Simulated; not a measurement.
Ni (I4/mmm), the program, DFT, PBE, PAW with the program's default frozen-core files, scalar-relativistic.

Command: `dft run input.yaml --threads 2 --pin off --max-ram 4096MiB --backend cpu --events-out ev --progress --plain --runs-dir out`

```yaml
crystal:
  lattice:
    - [0.0, 1.6799391071, 1.9381285]
    - [1.6799391071, 0.0, 1.9381285]
    - [1.6799391071, 1.6799391071, 0.0]
  atoms:
    - { symbol: Ni, position: [0.0, 0.0, 0.0], spin: 0.7 }
magnetization:
  spin_polarized: true
kpoints:
  mp_grid: { grid: [15, 15, 15] }
scf:
  occupations: { method: tetrahedron }
  lower_state_search: "off"
hamiltonian:
  xc: pbe
  pseudopotentials: { kind: paw }
output:
  forces: true
  stress: true
  eigenvalues: true
  eigenstates:
    nscf_kmesh: { grid: [15, 15, 15] }
    top_band: c10
    magnetocrystalline_anisotropy: {}
```

Problem. How does this run end?

Solution. The input was rejected before any iteration. The force-theorem output refuses tetrahedron occupations.
```
Error: output.eigenstates.magnetocrystalline_anisotropy with scf.occupations.method: tetrahedron|tetrahedron_uncorrected — the magnetisation that the coupling raises across the run's is a sum over pairs of states by fillings that are a function of the level alone, which those of the tetrahedra are not; fill the bands by a smearing, or drop magnetocrystalline_anisotropy
```

The run behind this lasted 0.03 s of wall time on 2 threads of Intel Xeon Platinum 8488C (Sapphire Rapids). The host was shared, and the program was a development build.
